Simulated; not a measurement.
# Computed properties of CaGe$_{2}$

```yaml
crystal:
  lattice:
    - [1.98769, 1.14759, 5.24761]
    - [-1.98769, 1.14759, 5.24761]
    - [0.00000, -2.29518, 5.24761]
  atoms:
    - { symbol: Ca, position: [0.00000, 0.00000, 0.00000] }
    - { symbol: Ge, position: [0.79852, 0.79852, 0.79852] }
    - { symbol: Ge, position: [0.20148, 0.20148, 0.20148] }
```

Atoms are numbered in the order listed.

Conventional cell: a = 3.975 Å, b = 3.975 Å, c = 15.743 Å, α = 90.00°, β = 90.00°, γ = 120.00°. Ca (atom 1) is surrounded by 8 Ge at 3.09 to 3.17 Å. Ge (atom 2) is surrounded by 3 Ge at 2.54 Å.

Structure from Materials Project entry mp-567456 (possibly hypothetical), not relaxed further.

Methods: DFT, PBEsol, all-electron LAPW, scalar-relativistic; DFT, PBEsol, PAW with the program's default frozen-core files, scalar-relativistic.

For LAPW: a Γ-centred 12×12×12 k mesh, Fermi–Dirac smearing of 0.03 eV, basis error target 1 meV/atom, no spin polarisation. PAW takes a cutoff of 420 eV at this cell (files made with PBE, cores remade for this functional). The runs share mesh, smearing and spin set-up. Values come from LAPW unless marked.

| Property | Result |
| --- | --- |
| Pressure at this cell | -1.15 GPa |
| Bader charges (from the PAW run) | Ca1 +1.29, Ge2 -0.65 e |
| Largest force | 0.080 eV/Å on Ge2 |
| Löwdin charges (with 0.33 e of the cell spilling out of the atomic basis, so their sizes and signs hang on that basis) | Ca1 1.56, Ge2 -0.62 e |
| Volume per atom | 23.94 Å³ |

(1) Give the computed value. Density of states at the Fermi level (0.2 eV bin).

(2) Give the computed value. Band gap.

(3) Stress xx, yy, zz (compression positive): what does the calculation give?

Answers

(1) 0.54 states/eV per cell.

(2) none: bands cross the Fermi level, a metal.

(3) -1.11, -1.11, -1.21 GPa.

Timing: of two timed runs behind this (inputs of 3 atoms), the shorter needed 48 s of wall time and the longer 2.2 min, on one thread (processor not recorded). The program was a development build.
